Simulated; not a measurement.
## CaF2, space group P4/mmm: a convergence test of the plane-wave cutoff, step by step

Computed with the program's Python interface.

The script reads `POSCAR_caf2`:
```text
CaF2
1.0
   3.74957300    0.00000000    0.00000000
   0.00000000    3.74957300    0.00000000
   0.00000000    0.00000000    3.02289400
Ca F
1 2
Direct
   0.00000000    0.00000000    0.50000000
   0.00000000    0.50000000    0.00000000
   0.50000000    0.00000000    0.00000000
```

Run as a notebook:

In [1]:
```python
import dft as az
from ase.io import read
```

In [2]:
```python
atoms = read("POSCAR_caf2", format="vasp")
xtal = az.Crystal.from_ase(atoms)
```

In [3]:
```python
len(xtal.resolved().sites)
```
Out [3]:
```text
3
```

In [4]:
```python
base = (
    xtal.calculation()
    .kpoints(length=14)
    .occupations("Fixed")
    .functional(az.Functional.PBE)  # exchange and correlation
    .forces()  # eV per angstrom
    .stress()
)
```

In [5]:
```python
rows = []
for value in [300, 375, 450, 525, 600, 675]:
    report = base.basis(value).run().report
    rows.append((value, report["free_energy_ev"] / len(report["lattice"]["sites"]), report["n_iterations"], sum(report["stress_gpa"][i][i] for i in range(3)) / 3, max(abs(f) for row in report["forces_ev_ang"] for f in row), report["n_pw"]))
```
```text
DeckWarning: basis.ecutwfc = 300 eV is below the records' recommended 420 eV, and the density's cutoff is lower with it unless basis.ecutrho_ratio is high enough to keep the records' density cutoff: compare with a run at a higher cutoff
DeckWarning: basis.ecutwfc = 375 eV is below the records' recommended 420 eV, and the density's cutoff is lower with it unless basis.ecutrho_ratio is high enough to keep the records' density cutoff: compare with a run at a higher cutoff
```

In [6]:
```python
print(" cutoff (eV)   F/atom (eV)    iterations       P (GPa)  max force (eV/A)   plane waves")
for row in rows:
    print(f"{str(row[0]):>12s}  {row[1]:12.5f}  {row[2]:12d}  {row[3]:12.3f}  {row[4]:16.4f}  {row[5]:12d}")

# the last row is the reference
for row in rows[:-1]:
    shift = 1000 * (row[1] - rows[-1][1])
    print(f"{row[0]}: {shift:+.2f} meV/atom" + ("  (within 1 meV)" if abs(shift) < 1 else ""))
```
```text
 cutoff (eV)   F/atom (eV)    iterations       P (GPa)  max force (eV/A)   plane waves
         300   -1145.92576             7        -0.729            0.0000           513
         375   -1146.33699             6        -0.223            0.0000           701
         450   -1146.36529             7        -0.186            0.0000           923
         525   -1146.36576             7        -0.185            0.0000          1143
         600   -1146.36628             7        -0.189            0.0000          1413
         675   -1146.36641             7        -0.190            0.0000          1653
300: +440.65 meV/atom
375: +29.42 meV/atom
450: +1.12 meV/atom
525: +0.65 meV/atom  (within 1 meV)
600: +0.14 meV/atom  (within 1 meV)
```

From 525 eV on it stays within 1 meV an atom of the value at 675 eV; the first row (300 eV) is off by 440.6 meV and the last but one by 0.14 meV. The energy falls steadily, as expected when plane waves are added. The pressure moves from -0.73 to -0.19 GPa (the program's stress holds a Pulay correction, so it settles early).

Forces vanish by symmetry here and test nothing. Pressure is positive in compression. This cell is a computed structure, which may not be the phase found in nature. Warnings are shown shortened and without file and line. Shifts are counted from the last row, which is itself no proven limit. Timing: 3.4 s on 1 thread of Intel(R) Xeon(R) 6975P-C (Granite Rapids) (shared host), peak memory 0.45 GiB.

(Lines on the test bed's own set-up are left out of the output.)
